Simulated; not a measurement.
Input and command of a calculation (plane waves; scalar-relativistic PAW potentials unless the input names others):

```yaml
crystal:
  lattice:
    - [3.1877751902, 2.9e-09, 0.0]
    - [-1.5938875976, 2.7606942948, 0.0]
    - [0.0, 0.0, 14.8712872264]
  atoms:
    - { symbol: W, position: [0.3333333333, 0.6666666667, 0.25] }
    - { symbol: W, position: [0.6666666667, 0.3333333333, 0.75] }
    - { symbol: S, position: [0.3333333333, 0.6666666667, 0.6443541682] }
    - { symbol: S, position: [0.6666666667, 0.3333333333, 0.1443541682] }
    - { symbol: S, position: [0.3333333333, 0.6666666667, 0.8556458318] }
    - { symbol: S, position: [0.6666666667, 0.3333333333, 0.3556458318] }
basis:
  ecutwfc: 420
kpoints:
  mp_grid: { grid: [12, 12, 2] }
hamiltonian:
  xc: pbe
scf:
  occupations: { method: gaussian, width: 0.02 }
  max_iter: 3
output:
  forces: true
  eigenvalues: true
  stress: true
```

```bash
dft run input.yaml --threads 8 --pin off --max-ram 20480MiB --backend cpu --events-out ev --progress --plain --runs-dir out
```

Abridged log:
```
Pseudopotentials: kind: paw
Pseudopotential: W, paw, valence charge 14, recommended cutoff 420 eV (normal)
Pseudopotential: S, paw, valence charge 6, recommended cutoff 420 eV (normal)
Functional definition: PBE
Crystal: 6 atoms, lattice volume = 130.874 Å³
Basis set: ecut = 420 eV, 2593 PW (Γ), exchange–correlation on 48×48×200 points (8 copies of the dense FFT grid, shifted against one another)
Bands: 32, of which v1, the nominal top of the filled ones, is band 26 counted from 1 (25 counted from 0)
Symmetry: 24 space group operations
Space group: P63/mmc (ITA 194), of the structure as read, at distance tolerance 5.1e-5 Å
k-points: 38 of 288
Initial density: superposition of atomic densities (neutral atoms: chi_scale 0, normalization atom), corrected by the library's trained network
Initial wavefunctions: pseudopotential atomic-orbital guess
Functional: x = pbe(κ = 0.804, μ = 0.21951497), c = pbe(β = 0.06672455)
SCF iter   1: F=—  HF=-24382.878028 eV  |F-HF|=—  |Δ(HF+E_count)|=         —  Δρ=5.31e-3  dr2=5.49e-2  ethr=1.77e-3  ⟨swp⟩=5.8  Hψ=13085  notcnv=0
SCF iter   2: F=—  HF=-24382.878639 eV  |F-HF|=—  |Δ(HF+E_count)|=   6.11e-4  Δρ=2.69e-3  dr2=4.63e-3  ethr=1.06e-4  ⟨swp⟩=4.5  Hψ=7936  notcnv=0
SCF iter   3: F=—  HF=-24382.881562 eV  |F-HF|=—  |Δ(HF+E_count)|=   2.92e-3  Δρ=1.39e-3  dr2=1.60e-3  ethr=8.90e-6  ⟨swp⟩=3.6  Hψ=6928  notcnv=0
```

Question: Find the fault.

Answer: The fault is too few SCF iterations (scf.max_iter: not typed → 3, the first being the value of the sound run). Setting it back cures it. The log, from which this was withheld above, says: «Error: did not converge after 3 iterations: dr2 = 1.60e-3 (threshold 1.00e-7), under the density mixer `msr1`, which `scf.mixing.algorithm: auto` chose by the deck's other keys (type `scf.mixing.algorithm: msr1` to keep it); raise `scf.max_iter`, which need not help a stalled SCF, or adjust the mixing (`scf.mixing`) or, under a smearing, its width (`scf.occupations.width` …» The run stopped without converging. A reference run on usual settings, whose relaxation ended at this geometry, converged, and the end of its own relaxation has pressure 0.00 GPa, largest force 0.000 eV/Å, gap on the mesh 1.63 eV.

The run took 1.1 s on 8 threads of Intel(R) Xeon(R) Platinum 8259CL CPU @ 2.50GHz (Skylake/Cascade Lake) (shared host), peak memory 0.61 GiB.